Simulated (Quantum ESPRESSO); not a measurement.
# AgBr (Fm-3m) in Quantum ESPRESSO: settings compared, part 2 of 2

Quantum ESPRESSO 7.5. Earlier steps stand in the parts before.

### Step 3. Single point, LDA, 22.22 Å³/atom

Contents of pw.in:

```
&CONTROL
  calculation = 'scf'
  prefix = 'pwscf'
  outdir = './tmp'
  pseudo_dir = './pseudo'
  tprnfor = .true.
  tstress = .true.
  disk_io = 'nowf'
/
&SYSTEM
  ibrav = 0
  nat = 2
  ntyp = 2
  ecutwfc = 86
  nbnd = 20
  occupations = 'smearing'
  smearing = 'fd'
  degauss = 0.00367493
/
&ELECTRONS
  conv_thr = 4d-10
  electron_maxstep = 120
  mixing_beta = 0.5
/
ATOMIC_SPECIES
Ag   107.8682 Ag.upf
Br    79.9040 Br.upf
CELL_PARAMETERS angstrom
   0.0000000000    2.8115590699    2.8115590699
   2.8115590699    0.0000000000    2.8115590699
   2.8115590699    2.8115590699    0.0000000000
ATOMIC_POSITIONS crystal
Ag     0.0000000000    0.0000000000    0.0000000000
Br     0.5000000000    0.5000000000    0.5000000000
K_POINTS automatic
8 8 8 0 0 0
```

Potentials or basis: PseudoDojo 0.4.1 SR LDA standard.

The run is started by

```console
$ OMP_NUM_THREADS=1 pw.x -in pw.in > pw.out
```

pw.out:

```text
This program is part of the open-source Quantum ESPRESSO suite
     for quantum simulation of materials; please cite
[... 6 lines left out ...]
     using ibrav=0 with symmetry is DISCOURAGED, use correct ibrav instead

     G-vector sticks info
     --------------------
     sticks:   dense  smooth     PW     G-vecs:    dense   smooth      PW
     Sum        1345    1345    379                32311    32311    5029

     Using Slab Decomposition

     bravais-lattice index     =            0
     lattice parameter (alat)  =       7.5138  a.u.
     unit-cell volume          =     299.9634 (a.u.)^3
     number of atoms/cell      =            2
     number of atomic types    =            2
     number of electrons       =        26.00
     number of Kohn-Sham states=           20
     kinetic-energy cutoff     =      86.0000  Ry
     charge density cutoff     =     344.0000  Ry
     scf convergence threshold =      4.0E-10
     mixing beta               =       0.5000
     number of iterations used =            8  plain     mixing
     Exchange-correlation= SLA  PW   NOGX NOGC
                           (   1   4   0   0   0   0   0)

     celldm(1)=   7.513825  celldm(2)=   0.000000  celldm(3)=   0.000000
     celldm(4)=   0.000000  celldm(5)=   0.000000  celldm(6)=   0.000000

     crystal axes: (cart. coord. in units of alat)
               a(1) = (   0.000000   0.707107   0.707107 )
               a(2) = (   0.707107   0.000000   0.707107 )
               a(3) = (   0.707107   0.707107   0.000000 )

[... 145 lines left out ...]
   -81.2328 -44.8255 -44.8255 -44.8255  -6.5616   5.8592   5.8592   5.8592
     5.8607   5.8607   6.8404   6.8404   6.8404   9.3770  18.8496  18.8496
    18.8496  19.7915  20.7941  20.7941
[... 111 lines left out ...]
   -81.2327 -44.8275 -44.8270 -44.8263  -5.9595   4.2806   4.3514   4.7825
     6.0386   6.2910   6.5370   6.7365   7.6201  11.6968  15.6691  17.1652
    18.1401  19.7217  22.0292  24.9273

          k =-0.7071 0.0000 0.0000 (  4040 PWs)   bands (ev):

   -81.2327 -44.8278 -44.8265 -44.8265  -5.9888   4.1890   5.5228   5.8147
     5.8147   6.0511   6.3514   6.3514   6.4910  10.2091  15.8384  18.1029
    20.1122  20.1122  24.0828  24.5488

          k = 0.3536 0.1768 0.0000 (  4041 PWs)   bands (ev):
[... 31 lines left out ...]
   -81.2327 -44.8273 -44.8270 -44.8262  -5.9705   3.8687   4.5099   4.6081
     6.2091   6.2235   6.6718   6.7217   8.0130  13.0117  14.8160  16.4177
    17.1970  20.9863  21.2891  24.6836

          k =-0.7071 0.1768-0.0000 (  4050 PWs)   bands (ev):

   -81.2327 -44.8276 -44.8267 -44.8265  -5.9678   4.2742   4.7982   5.0340
     6.2209   6.3516   6.3652   6.4079   6.9757  11.1706  15.9456  17.5426
    18.0854  20.6893  23.1634  24.0608

          k =-0.7071 0.3536 0.0000 (  4056 PWs)   bands (ev):

   -81.2327 -44.8272 -44.8272 -44.8265  -5.9465   4.3181   4.5525   4.5525
     6.3517   6.3795   6.4453   6.4453   7.2103  12.6974  15.9383  16.5306
    16.5306  21.9315  21.9315  24.0391

     the Fermi energy is     9.2615 ev

!    total energy              =    -341.57363157 Ry
     estimated scf accuracy    <          2.6E-10 Ry
     smearing contrib. (-TS)   =      -0.00001342 Ry
     internal energy E=F+TS    =    -341.57361815 Ry

     The total energy is F=E-TS. E is the sum of the following terms:
     one-electron contribution =    -182.41495819 Ry
     hartree contribution      =     101.46929395 Ry
     xc contribution           =     -56.44659621 Ry
     ewald contribution        =    -204.18135769 Ry

     convergence has been achieved in   8 iterations

     Forces acting on atoms (cartesian axes, Ry/au):

     atom    1 type  1   force =     0.00000000    0.00000000    0.00000000
     atom    2 type  2   force =    -0.00000000    0.00000000    0.00000000

     Total force =     0.000000     Total SCF correction =     0.000000

     Computing stress (Cartesian axis) and pressure

          total   stress  (Ry/bohr**3)                   (kbar)     P=      -12.92
  -0.00008786   0.00000000   0.00000000          -12.92        0.00        0.00
  -0.00000000  -0.00008786   0.00000000           -0.00      -12.92        0.00
   0.00000000   0.00000000  -0.00008786            0.00        0.00      -12.92

=------------------------------------------------------------------------------=
   JOB DONE.
=------------------------------------------------------------------------------=
```

Run time: 36 s. Hardware: 1 thread of Arm Neoverse V1, shared host; peak memory 0.09 GiB.

What came out:

```
Free energy            : -4647.3460 eV
Pressure               : -1.3 GPa
Band gap on the k mesh : 0.38 eV, indirect (least direct gap 2.54 eV)
```

### Step 4. Single point, LDA, 22.70 Å³/atom

Changes to pw.in since step 3:

```diff
@@ -28,5 +28,5 @@
 CELL_PARAMETERS angstrom
-   0.0000000000    2.8115590699    2.8115590699
-   2.8115590699    0.0000000000    2.8115590699
-   2.8115590699    2.8115590699    0.0000000000
+   0.0000000000    2.8313594341    2.8313594341
+   2.8313594341    0.0000000000    2.8313594341
+   2.8313594341    2.8313594341    0.0000000000
 ATOMIC_POSITIONS crystal
```

The run is started by

```console
$ OMP_NUM_THREADS=1 pw.x -in pw.in > pw.out
```

Run time: 37 s. Hardware: 1 thread of Arm Neoverse V1, shared host; peak memory 0.09 GiB.

It converged, with:

```yaml
Free_energy: -4647.3351 eV
Pressure: -2.4 GPa
Band_gap_on_the_k_mesh: 0.37 eV, indirect (least direct gap 2.45 eV)
```

### Step 5. Single point, LDA, 23.17 Å³/atom

Changes to pw.in since step 4:

```diff
@@ -28,5 +28,5 @@
 CELL_PARAMETERS angstrom
-   0.0000000000    2.8313594341    2.8313594341
-   2.8313594341    0.0000000000    2.8313594341
-   2.8313594341    2.8313594341    0.0000000000
+   0.0000000000    2.8508866679    2.8508866679
+   2.8508866679    0.0000000000    2.8508866679
+   2.8508866679    2.8508866679    0.0000000000
 ATOMIC_POSITIONS crystal
```

The run is started by

```console
$ OMP_NUM_THREADS=1 pw.x -in pw.in > pw.out
```

It took 37 s on 1 thread of Arm Neoverse V1, shared host; peak memory 0.09 GiB.

It converged, with:

* Free energy: -4647.3180 eV
* Pressure: -3.4 GPa
* Band gap on the k mesh: 0.37 eV, indirect (least direct gap 2.38 eV)

### Step 6. Single point, LDA, 23.64 Å³/atom

Changes to pw.in since step 5:

```diff
@@ -28,5 +28,5 @@
 CELL_PARAMETERS angstrom
-   0.0000000000    2.8508866679    2.8508866679
-   2.8508866679    0.0000000000    2.8508866679
-   2.8508866679    2.8508866679    0.0000000000
+   0.0000000000    2.8701500000    2.8701500000
+   2.8701500000    0.0000000000    2.8701500000
+   2.8701500000    2.8701500000    0.0000000000
 ATOMIC_POSITIONS crystal
```

Potentials or basis: PseudoDojo 0.4.1 SR LDA standard.

The run is started by

```console
$ OMP_NUM_THREADS=1 pw.x -in pw.in > pw.out
```

Wall time 33 s (1 thread of Arm Neoverse V1, shared host); peak memory 0.1 GiB.

The run converged. Its results:

| Item | Value |
| --- | --- |
| Free energy | -4647.2954 eV |
| Pressure | -4.2 GPa |
| Band gap on the k mesh | 0.38 eV, indirect (least direct gap 2.31 eV) |

### Step 7. Single point, LDA, 24.12 Å³/atom

Changes to pw.in since step 6:

```diff
@@ -28,5 +28,5 @@
 CELL_PARAMETERS angstrom
-   0.0000000000    2.8701500000    2.8701500000
-   2.8701500000    0.0000000000    2.8701500000
-   2.8701500000    2.8701500000    0.0000000000
+   0.0000000000    2.8891581698    2.8891581698
+   2.8891581698    0.0000000000    2.8891581698
+   2.8891581698    2.8891581698    0.0000000000
 ATOMIC_POSITIONS crystal
```

The run is started by

```console
$ OMP_NUM_THREADS=1 pw.x -in pw.in > pw.out
```

Run time: 37 s. Hardware: 1 thread of Arm Neoverse V1, shared host; peak memory 0.1 GiB.

Results (log left out):

| Quantity | Value |
| --- | --- |
| Free energy | -4647.2682 eV |
| Pressure | -5.0 GPa |
| Band gap on the k mesh | 0.38 eV, indirect (least direct gap 2.24 eV) |

### Step 8. Single point, LDA, 24.59 Å³/atom

Changes to pw.in since step 7:

```diff
@@ -28,5 +28,5 @@
 CELL_PARAMETERS angstrom
-   0.0000000000    2.8891581698    2.8891581698
-   2.8891581698    0.0000000000    2.8891581698
-   2.8891581698    2.8891581698    0.0000000000
+   0.0000000000    2.9079194629    2.9079194629
+   2.9079194629    0.0000000000    2.9079194629
+   2.9079194629    2.9079194629    0.0000000000
 ATOMIC_POSITIONS crystal
```

The run is started by

```console
$ OMP_NUM_THREADS=1 pw.x -in pw.in > pw.out
```

It took 38 s on 1 thread of Arm Neoverse V1, shared host; peak memory 0.1 GiB.

It converged, with:

```yaml
Free_energy: -4647.2369 eV
Pressure: -5.6 GPa
Band_gap_on_the_k_mesh: 0.38 eV, indirect (least direct gap 2.18 eV)
```

### Step 9. Single point, LDA, 25.06 Å³/atom

Changes to pw.in since step 8:

```diff
@@ -28,5 +28,5 @@
 CELL_PARAMETERS angstrom
-   0.0000000000    2.9079194629    2.9079194629
-   2.9079194629    0.0000000000    2.9079194629
-   2.9079194629    2.9079194629    0.0000000000
+   0.0000000000    2.9264417423    2.9264417423
+   2.9264417423    0.0000000000    2.9264417423
+   2.9264417423    2.9264417423    0.0000000000
 ATOMIC_POSITIONS crystal
```

Potentials or basis: PseudoDojo 0.4.1 SR LDA standard.

The run is started by

```console
$ OMP_NUM_THREADS=1 pw.x -in pw.in > pw.out
```

It took 40 s on 1 thread of Arm Neoverse V1, shared host; peak memory 0.1 GiB.

The run converged. Its results:

```yaml
Free_energy: -4647.2021 eV
Pressure: -6.2 GPa
Band_gap_on_the_k_mesh: 0.39 eV, indirect (least direct gap 2.12 eV)
```

### Step 10. Equation of state, LDA

No new run: the results of the series are fitted here.

What came out:

```yaml
Equilibrium_volume: "21.76 Å³/atom (rough: see the caveat)"
Bulk_modulus: 64 GPa (rough)
```

Energy against volume, from the lowest point:
```tsv
volume (Å³/atom)	energy (meV/atom)
22.225	0.00
22.698	5.46
23.171	14.02
23.644	25.29
24.116	38.90
24.589	54.55
25.062	71.97
```

Caveat: the minimum lies near or beyond the end of the volumes run.
